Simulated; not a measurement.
Geometry optimisation: input, command and trajectory.

```yaml
crystal:
  lattice:
    - [-6.3365469572, 0.0, -4.4631407452]
    - [6.3365469572, 0.0, -4.4631407452]
    - [0.0, -6.3365469572, 4.4631407452]
  atoms:
    - { symbol: Al, position: [1.0017215011, 0.7517215011, 0.2450411519] }
    - { symbol: Al, position: [0.2566803493, 0.0066803493, 0.7549588481] }
    - { symbol: Al, position: [0.2476281307, 0.4989109682, 0.2486740035] }
    - { symbol: Al, position: [0.7489109682, -0.0023718693, 0.2486740035] }
    - { symbol: Al, position: [1.0002369647, 0.2489541272, 0.7513259965] }
    - { symbol: Al, position: [0.4989541272, 0.7502369647, 0.7513259965] }
    - { symbol: Al, position: [0.4998186866, 0.2498186866, 0.250724914] }
    - { symbol: Al, position: [0.7490937726, 0.4990937726, 0.749275086] }
    - { symbol: Ga, position: [0.739768219, 0.748015287, 0.5] }
    - { symbol: Ga, position: [-0.0002161373, 0.0009209672, -0.000154844] }
    - { symbol: Ga, position: [-0.001984713, 0.489768219, 0.5] }
    - { symbol: Ga, position: [0.4996427777, 0.0008704415, 0.5] }
    - { symbol: Ga, position: [0.7510758112, 0.2499387067, 0.000154844] }
    - { symbol: Ga, position: [0.2509209672, 0.7497838627, -0.000154844] }
    - { symbol: Ga, position: [0.2508704415, 0.2496427777, 0.5] }
    - { symbol: Ga, position: [0.4999387067, 0.5010758112, 0.000154844] }
    - { symbol: O, position: [0.0184329391, 0.7684329391, 0.5] }
    - { symbol: "N", position: [0.2549140376, 0.0049140376, -0.0018638878] }
    - { symbol: "N", position: [0.2551702045, 0.5063037323, 0.5] }
    - { symbol: "N", position: [0.7563037323, 0.0051702045, 0.5] }
    - { symbol: "N", position: [0.0059701256, 0.2559701256, 0.0] }
    - { symbol: "N", position: [0.5059701256, 0.7559701256, 0.0] }
    - { symbol: "N", position: [0.5062536785, 0.2562536785, 0.5] }
    - { symbol: "N", position: [0.7567779255, 0.5067779255, 0.0018638878] }
    - { symbol: "N", position: [0.9940183255, 0.9940813654, 0.2501679938] }
    - { symbol: "N", position: [0.2438503318, 0.2439133717, 0.7498320062] }
    - { symbol: "N", position: [0.2440813654, 0.7440183255, 0.2501679938] }
    - { symbol: "N", position: [0.7423057966, 0.2418893009, 0.2485534656] }
    - { symbol: "N", position: [0.9937523309, 0.4933358352, 0.7514465344] }
    - { symbol: "N", position: [0.4939133717, 0.9938503318, 0.7498320062] }
    - { symbol: "N", position: [0.4918893009, 0.4923057966, 0.2485534656] }
    - { symbol: "N", position: [0.7433358352, 0.7437523309, 0.7514465344] }
  host:
    lattice:
      - [3.1682734786, 0.0, 0.0]
      - [0.0, 3.1682734786, 0.0]
      - [0.0, 0.0, 4.4631407452]
    atoms:
      - { symbol: Al, position: [0.5, 0.5, 0.5] }
      - { symbol: Ga, position: [0.0, 0.0, 0.0] }
      - { symbol: "N", position: [0.5, 0.0, 0.7382749166] }
      - { symbol: "N", position: [0.0, 0.5, 0.2617250834] }
total_charge: -1
basis:
  ecutwfc: 420
  xc_grid: 2
kpoints:
  mp_grid: { grid: [2, 2, 2], shift: [0.5, 0.5, 0.5] }
hamiltonian:
  xc: pbe
scf:
  occupations: { method: gaussian, width: 0.01 }
output:
  forces: true
  stress: false
  eigenvalues: true
  charged_corrections:
    defect_position: [0.00586254, 0.75586254, 0.5]
    epsilon: [[9.6244, 0.0, 0.0], [0.0, 9.6244, 0.0], [0.0, 0.0, 9.6691]]
relax:
  adjacent_minimum: "off"
  f_tol: 0.025
  max_steps: 45
```

```bash
dft run input.yaml --threads 4 --pin off --max-ram 6144MiB --backend cpu --events-out ev --progress --plain --runs-dir out
```

Theory: DFT PBE, scalar-relativistic, plane waves, PAW.

The cell holds a point defect: O on a N site (g), charge −1.

Of 10 frames 6 are shown, positions in Å and forces in eV/Å; the SCF threshold varies from step to step.

```xyz
32
Lattice="-6.3365 0.0000 -4.4631 6.3365 0.0000 -4.4631 0.0000 -6.3365 4.4631" Properties=species:S:1:pos:R:3:forces:R:3 pbc="T T T" step=1 free_energy_over_end_meV_per_atom=26.67
Al   -1.5841   -1.5527   -6.7322    0.0000   -0.0669    0.0820
Al   -1.5841   -4.7838    2.1941    0.0000    0.0669    0.0820
Al    1.5923   -1.5757   -2.2220   -0.0168   -0.0560   -0.0009
Al   -4.7605   -1.5757   -2.2220    0.0168   -0.0560   -0.0009
Al   -4.7605   -4.7608   -2.2220    0.0168    0.0560   -0.0009
Al    1.5923   -4.7608   -2.2220   -0.0168    0.0560   -0.0009
Al   -1.5841   -1.5887   -2.2267    0.0000    0.0057   -0.0687
Al   -1.5841   -4.7478   -2.2267    0.0000   -0.0057   -0.0687
Ga    0.0523   -3.1683   -4.4086   -0.1539    0.0000   -0.0044
Ga    0.0072    0.0010   -0.0038   -0.0584    0.0330    0.0111
Ga    3.1160   -3.1683    0.0545    0.1539    0.0000   -0.0044
Ga   -3.1605   -3.1683   -0.0023   -0.0634    0.0000    0.0020
Ga   -3.1755   -0.0010   -4.4670    0.0584   -0.0330    0.0111
Ga    3.1611    0.0010   -4.4670    0.0584    0.0330    0.0111
Ga   -0.0078   -3.1683   -0.0023    0.0634    0.0000    0.0020
Ga    0.0072   -0.0010   -4.4670   -0.0584   -0.0330    0.0111
O     4.7524   -3.1683   -1.2803    0.0000    0.0000   -0.3675
N    -1.5841    0.0118   -1.1680    0.0000   -0.0751   -0.0916
N     1.5913   -3.1683   -1.1670   -0.1288    0.0000   -0.0885
N    -4.7596   -3.1683   -1.1670    0.1288    0.0000   -0.0885
N     1.5841    0.0000   -1.1691    0.0000    0.0000   -0.0669
N     1.5841    0.0000   -5.6322    0.0000    0.0000   -0.0669
N    -1.5841   -3.1683   -1.1716    0.0000    0.0000   -0.0577
N    -1.5841   -0.0118   -5.6311    0.0000    0.0751   -0.0916
N     0.0004   -1.5852   -7.7566    0.0192    0.0325    0.0302
N     0.0004   -4.7513    1.1696    0.0192   -0.0325    0.0302
N     3.1679   -1.5852   -3.2935   -0.0192    0.0325    0.0302
N    -3.1709   -1.5750   -3.2833   -0.1010    0.1090    0.1839
N    -3.1709   -4.7616   -3.2833   -0.1010   -0.1090    0.1839
N     3.1679   -4.7513   -3.2935   -0.0192   -0.0325    0.0302
N     0.0026   -1.5750   -3.2833    0.1010    0.1090    0.1839
N     0.0026   -4.7616   -3.2833    0.1010   -0.1090    0.1839
32
Lattice="-6.3365 0.0000 -4.4631 6.3365 0.0000 -4.4631 0.0000 -6.3365 4.4631" Properties=species:S:1:pos:R:3:forces:R:3 pbc="T T T" step=3 free_energy_over_end_meV_per_atom=24.93
Al   -1.5841   -1.5442   -6.7432    0.0000   -0.3399    0.1951
Al   -1.5841   -4.7923    2.1831    0.0000    0.3399    0.1951
Al    1.5984   -1.5785   -2.2144   -0.0571    0.0423   -0.0152
Al   -4.7667   -1.5785   -2.2144    0.0571    0.0423   -0.0152
Al   -4.7667   -4.7581   -2.2144    0.0571   -0.0423   -0.0152
Al    1.5984   -4.7581   -2.2144   -0.0571   -0.0423   -0.0152
Al   -1.5841   -1.5940   -2.2306    0.0000   -0.1450   -0.1301
Al   -1.5841   -4.7425   -2.2306    0.0000    0.1450   -0.1301
Ga    0.0231   -3.1683   -4.4081   -0.4326    0.0000   -0.0199
Ga    0.0051    0.0080   -0.0047    0.0694    0.0548    0.0255
Ga    3.1452   -3.1683    0.0551    0.4326    0.0000   -0.0199
Ga   -3.1645   -3.1683   -0.0003    0.0063    0.0000   -0.0254
Ga   -3.1734   -0.0080   -4.4678   -0.0694   -0.0548    0.0255
Ga    3.1632    0.0080   -4.4678   -0.0694    0.0548    0.0255
Ga   -0.0038   -3.1683   -0.0003   -0.0063    0.0000   -0.0254
Ga    0.0051   -0.0080   -4.4678    0.0694   -0.0548    0.0255
O     4.7524   -3.1683   -1.3290    0.0000    0.0000   -0.7221
N    -1.5841    0.0056   -1.1746    0.0000   -0.0780    0.0294
N     1.5978   -3.1683   -1.1579   -0.2336    0.0000   -0.0337
N    -4.7661   -3.1683   -1.1579    0.2336    0.0000   -0.0337
N     1.5841    0.0000   -1.1680    0.0000    0.0000    0.0065
N     1.5841    0.0000   -5.6311    0.0000    0.0000    0.0065
N    -1.5841   -3.1683   -1.1692    0.0000    0.0000    0.0436
N    -1.5841   -0.0056   -5.6377    0.0000    0.0780    0.0294
N     0.0033   -1.5791   -7.7607    0.0207    0.0462   -0.0636
N     0.0033   -4.7575    1.1656    0.0207   -0.0462   -0.0636
N     3.1649   -1.5791   -3.2975   -0.0207    0.0462   -0.0636
N    -3.1796   -1.5709   -3.2701   -0.1877    0.2467    0.2123
N    -3.1796   -4.7656   -3.2701   -0.1877   -0.2467    0.2123
N     3.1649   -4.7575   -3.2975   -0.0207   -0.0462   -0.0636
N     0.0113   -1.5709   -3.2701    0.1877    0.2467    0.2123
N     0.0113   -4.7656   -3.2701    0.1877   -0.2467    0.2123
32
Lattice="-6.3365 0.0000 -4.4631 6.3365 0.0000 -4.4631 0.0000 -6.3365 4.4631" Properties=species:S:1:pos:R:3:forces:R:3 pbc="T T T" step=5 free_energy_over_end_meV_per_atom=11.48
Al   -1.5841   -1.5303   -6.7630    0.0000    0.3935   -0.5069
Al   -1.5841   -4.8063    2.1633    0.0000   -0.3935   -0.5069
Al    1.6252   -1.5800   -2.1866   -0.0430   -0.0903   -0.1717
Al   -4.7934   -1.5800   -2.1866    0.0430   -0.0903   -0.1717
Al   -4.7934   -4.7566   -2.1866    0.0430    0.0903   -0.1717
Al    1.6252   -4.7566   -2.1866   -0.0430    0.0903   -0.1717
Al   -1.5841   -1.6219   -2.2776    0.0000    0.0651   -0.0223
Al   -1.5841   -4.7146   -2.2776    0.0000   -0.0651   -0.0223
Ga   -0.1627   -3.1683   -4.3875   -0.0216    0.0000    0.9767
Ga    0.0163    0.0155   -0.0013   -0.0136   -0.1162    0.0847
Ga    3.3310   -3.1683    0.0756    0.0216    0.0000    0.9767
Ga   -3.1643   -3.1683    0.0069   -0.1979    0.0000    0.1081
Ga   -3.1846   -0.0155   -4.4645    0.0136    0.1162    0.0847
Ga    3.1520    0.0155   -4.4645    0.0136   -0.1162    0.0847
Ga   -0.0040   -3.1683    0.0069    0.1979    0.0000    0.1081
Ga    0.0163   -0.0155   -4.4645   -0.0136    0.1162    0.0847
O     4.7524   -3.1683   -1.6169    0.0000    0.0000   -0.5814
N    -1.5841   -0.0297   -1.1830    0.0000    0.7040    0.3059
N     1.6060   -3.1683   -1.1200    0.6877    0.0000   -0.0544
N    -4.7743   -3.1683   -1.1200   -0.6877    0.0000   -0.0544
N     1.5841    0.0000   -1.1598    0.0000    0.0000    0.3358
N     1.5841    0.0000   -5.6230    0.0000    0.0000    0.3358
N    -1.5841   -3.1683   -1.1748    0.0000    0.0000    0.2532
N    -1.5841    0.0297   -5.6462    0.0000   -0.7040    0.3059
N     0.0074   -1.5640   -7.7765   -0.0561   -0.0978    0.0471
N     0.0074   -4.7725    1.1497   -0.0561    0.0978    0.0471
N     3.1608   -1.5640   -3.3134    0.0561   -0.0978    0.0471
N    -3.2390   -1.5071   -3.2113    0.2909   -0.2018   -0.4498
N    -3.2390   -4.8294   -3.2113    0.2909    0.2018   -0.4498
N     3.1608   -4.7725   -3.3134    0.0561    0.0978    0.0471
N     0.0708   -1.5071   -3.2113   -0.2909   -0.2018   -0.4498
N     0.0708   -4.8294   -3.2113   -0.2909    0.2018   -0.4498
32
Lattice="-6.3365 0.0000 -4.4631 6.3365 0.0000 -4.4631 0.0000 -6.3365 4.4631" Properties=species:S:1:pos:R:3:forces:R:3 pbc="T T T" step=6 free_energy_over_end_meV_per_atom=7.32
Al   -1.5841   -1.5288   -6.7843    0.0000    0.5498   -0.5746
Al   -1.5841   -4.8077    2.1419    0.0000   -0.5498   -0.5746
Al    1.6296   -1.5805   -2.1867    0.0921   -0.1395   -0.0635
Al   -4.7979   -1.5805   -2.1867   -0.0921   -0.1395   -0.0635
Al   -4.7979   -4.7560   -2.1867   -0.0921    0.1395   -0.0635
Al    1.6296   -4.7560   -2.1867    0.0921    0.1395   -0.0635
Al   -1.5841   -1.6177   -2.2689    0.0000    0.2523    0.2089
Al   -1.5841   -4.7189   -2.2689    0.0000   -0.2523    0.2089
Ga   -0.2384   -3.1683   -4.3484    0.3720    0.0000    0.6976
Ga    0.0189    0.0200    0.0012   -0.0027   -0.1479    0.0096
Ga    3.4067   -3.1683    0.1147   -0.3720    0.0000    0.6976
Ga   -3.1886   -3.1683    0.0029   -0.1820    0.0000    0.0804
Ga   -3.1872   -0.0200   -4.4619    0.0027    0.1479    0.0096
Ga    3.1494    0.0200   -4.4619    0.0027   -0.1479    0.0096
Ga    0.0203   -3.1683    0.0029    0.1820    0.0000    0.0804
Ga    0.0189   -0.0200   -4.4619   -0.0027    0.1479    0.0096
O     4.7524   -3.1683   -1.7229    0.0000    0.0000    0.1830
N    -1.5841   -0.0127   -1.1756    0.0000    0.6763    0.2239
N     1.6464   -3.1683   -1.1161    0.5699    0.0000   -0.0211
N    -4.8146   -3.1683   -1.1161   -0.5699    0.0000   -0.0211
N     1.5841    0.0000   -1.1572    0.0000    0.0000    0.2950
N     1.5841    0.0000   -5.6204    0.0000    0.0000    0.2950
N    -1.5841   -3.1683   -1.1622    0.0000    0.0000    0.0786
N    -1.5841    0.0127   -5.6387    0.0000   -0.6763    0.2239
N     0.0124   -1.5617   -7.7885   -0.0144   -0.0263    0.0432
N     0.0124   -4.7748    1.1378   -0.0144    0.0263    0.0432
N     3.1559   -1.5617   -3.3254    0.0144   -0.0263    0.0432
N    -3.2429   -1.4956   -3.1966    0.5164   -0.4060   -0.5097
N    -3.2429   -4.8409   -3.1966    0.5164    0.4060   -0.5097
N     3.1559   -4.7748   -3.3254    0.0144    0.0263    0.0432
N     0.0747   -1.4956   -3.1966   -0.5164   -0.4060   -0.5097
N     0.0747   -4.8409   -3.1966   -0.5164    0.4060   -0.5097
32
Lattice="-6.3365 0.0000 -4.4631 6.3365 0.0000 -4.4631 0.0000 -6.3365 4.4631" Properties=species:S:1:pos:R:3:forces:R:3 pbc="T T T" step=8 free_energy_over_end_meV_per_atom=0.21
Al   -1.5841   -1.5335   -6.8416    0.0000   -0.0188   -0.0454
Al   -1.5841   -4.8031    2.0847    0.0000    0.0188   -0.0454
Al    1.6316   -1.5878   -2.1954   -0.0107    0.0130   -0.0391
Al   -4.7999   -1.5878   -2.1954    0.0107    0.0130   -0.0391
Al   -4.7999   -4.7487   -2.1954    0.0107   -0.0130   -0.0391
Al    1.6316   -4.7487   -2.1954   -0.0107   -0.0130   -0.0391
Al   -1.5841   -1.5744   -2.1992    0.0000   -0.0216   -0.0561
Al   -1.5841   -4.7622   -2.1992    0.0000    0.0216   -0.0561
Ga   -0.2818   -3.1683   -4.2838    0.0728    0.0000   -0.0435
Ga    0.0247    0.0424    0.0024   -0.0280   -0.0307   -0.0158
Ga    3.4501   -3.1683    0.1793   -0.0728    0.0000   -0.0435
Ga   -3.2415   -3.1683   -0.0172    0.0687    0.0000    0.1417
Ga   -3.1930   -0.0424   -4.4608    0.0280    0.0307   -0.0158
Ga    3.1436    0.0424   -4.4608    0.0280   -0.0307   -0.0158
Ga    0.0732   -3.1683   -0.0172   -0.0687    0.0000    0.1417
Ga    0.0247   -0.0424   -4.4608   -0.0280    0.0307   -0.0158
O     4.7524   -3.1683   -1.7654    0.0000    0.0000    0.0016
N    -1.5841    0.0566   -1.1594    0.0000    0.1274    0.0087
N     1.7161   -3.1683   -1.1234    0.0434    0.0000    0.0908
N    -4.8843   -3.1683   -1.1234   -0.0434    0.0000    0.0908
N     1.5841    0.0000   -1.1564    0.0000    0.0000    0.0585
N     1.5841    0.0000   -5.6196    0.0000    0.0000    0.0585
N    -1.5841   -3.1683   -1.1330    0.0000    0.0000   -0.0484
N    -1.5841   -0.0566   -5.6226    0.0000   -0.1274    0.0087
N     0.0261   -1.5501   -7.8126    0.0476   -0.0417   -0.0506
N     0.0261   -4.7864    1.1137    0.0476    0.0417   -0.0506
N     3.1422   -1.5501   -3.3494   -0.0476   -0.0417   -0.0506
N    -3.2102   -1.5195   -3.1950   -0.0113   -0.0562    0.0402
N    -3.2102   -4.8170   -3.1950   -0.0113    0.0562    0.0402
N     3.1422   -4.7864   -3.3494   -0.0476    0.0417   -0.0506
N     0.0419   -1.5195   -3.1950    0.0113   -0.0562    0.0402
N     0.0419   -4.8170   -3.1950    0.0113    0.0562    0.0402
32
Lattice="-6.3365 0.0000 -4.4631 6.3365 0.0000 -4.4631 0.0000 -6.3365 4.4631" Properties=species:S:1:pos:R:3:forces:R:3 pbc="T T T" step=10 free_energy_over_end_meV_per_atom=0.00
Al   -1.5841   -1.5350   -6.8489    0.0000   -0.0098    0.0036
Al   -1.5841   -4.8015    2.0774    0.0000    0.0098    0.0036
Al    1.6301   -1.5880   -2.1936    0.0009    0.0028   -0.0038
Al   -4.7983   -1.5880   -2.1936   -0.0009    0.0028   -0.0038
Al   -4.7983   -4.7486   -2.1936   -0.0009   -0.0028   -0.0038
Al    1.6301   -4.7486   -2.1936    0.0009   -0.0028   -0.0038
Al   -1.5841   -1.5752   -2.2013    0.0000   -0.0021   -0.0052
Al   -1.5841   -4.7614   -2.2013    0.0000    0.0021   -0.0052
Ga   -0.2740   -3.1683   -4.2922   -0.0025    0.0000   -0.0038
Ga    0.0228    0.0448    0.0019   -0.0029   -0.0023   -0.0006
Ga    3.4423   -3.1683    0.1709    0.0025    0.0000   -0.0038
Ga   -3.2368   -3.1683   -0.0083    0.0025    0.0000    0.0049
Ga   -3.1910   -0.0448   -4.4612    0.0029    0.0023   -0.0006
Ga    3.1455    0.0448   -4.4612    0.0029   -0.0023   -0.0006
Ga    0.0685   -3.1683   -0.0083   -0.0025    0.0000    0.0049
Ga    0.0228   -0.0448   -4.4612   -0.0029    0.0023   -0.0006
O     4.7524   -3.1683   -1.7742    0.0000    0.0000   -0.0202
N    -1.5841    0.0659   -1.1616    0.0000    0.0033    0.0060
N     1.7189   -3.1683   -1.1145   -0.0003    0.0000    0.0010
N    -4.8871   -3.1683   -1.1145    0.0003    0.0000    0.0010
N     1.5841    0.0000   -1.1526    0.0000    0.0000    0.0023
N     1.5841    0.0000   -5.6158    0.0000    0.0000    0.0023
N    -1.5841   -3.1683   -1.1336    0.0000    0.0000    0.0028
N    -1.5841   -0.0659   -5.6247    0.0000   -0.0033    0.0060
N     0.0297   -1.5497   -7.8152    0.0043    0.0001   -0.0043
N     0.0297   -4.7868    1.1111    0.0043   -0.0001   -0.0043
N     3.1386   -1.5497   -3.3521   -0.0043    0.0001   -0.0043
N    -3.2100   -1.5241   -3.1922   -0.0036    0.0024    0.0086
N    -3.2100   -4.8124   -3.1922   -0.0036   -0.0024    0.0086
N     3.1386   -4.7868   -3.3521   -0.0043   -0.0001   -0.0043
N     0.0418   -1.5241   -3.1922    0.0036    0.0024    0.0086
N     0.0418   -4.8124   -3.1922    0.0036   -0.0024    0.0086
```

It took 2.1 min on 4 threads of Arm Neoverse N1 (shared host), peak memory 1.1 GiB.